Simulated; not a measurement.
# Formation energy of TaS2

The computed numbers are results of r²SCAN, scalar-relativistic (collinear spin) in a plane-wave PAW code at 500 eV, 12×12×6 k-mesh, Gaussian smearing of 0.05 eV. The datasets are the program's generated set soft_2.

The chain of runs began from a cell as deposited in COD, expanded in volume. The relaxation kept the space group but changed the cell's proportions, one axis by 3 % at equal volume, so the results may not describe the measured structure.

Symmetry: P-3m1, No. 164, trigonal system. Conventional cell: a = 3.382 Å, b = 3.382 Å, c = 6.190 Å, α = 90.00°, β = 90.00°, γ = 120.00°. Around Ta (site symmetry -3m) lie 6 S at 2.47 Å. S (site symmetry 3m) has 3 Ta at 2.47 Å as nearest neighbours. (Neighbours are counted to 15 % beyond the shortest distance.)

The elements were computed in their standard states with the same datasets, cutoff and functional. Absolute energies hang on the potentials; compare differences alone.

Energy of the relaxed cell (3 atoms, smearing extrapolated to zero): -11759.481 eV. Elements, in eV/atom: Ta -9944.320, S -905.816.

Q: What is the formation energy?

A: [-11759.481 − (1 × -9944.320 + 2 × -905.816)] / 3 = -1.18 eV/atom, or -114 kJ per mole of atoms.

The value is for 0 K, without zero-point energy. Uncorrected semilocal values for oxides, chalcogenides and halides often miss by tenths of an eV an atom. A negative value shows stability against the elements alone, not against other compounds or structures.

The calculation's cell holds 25 valence electrons, an odd number. Without magnetic order each band takes two, so one stays part-filled and the crystal must be a metal. (Only strong correlation, outside this picture, could make a Mott insulator of it.)

These numbers lack spin–orbit coupling. The structure is built of weakly bound layers, and this functional has no dispersion term, so their spacing and all that hangs on it (volume, the soft elastic constants, low modes, dielectric constants) are poorly given.

Cost: the run behind this (3 atoms in its input, 3 SCF iterations) took 29 s (wall time) on 4 threads of Arm Neoverse V2, with a peak memory of 0.8 GiB. The command was `dft run input.yaml --threads 4 --pin off --max-ram 7168MiB --backend cpu --events-out ev --progress --plain --runs-dir out`. The host was shared, so the time is rough. The program was a development build.
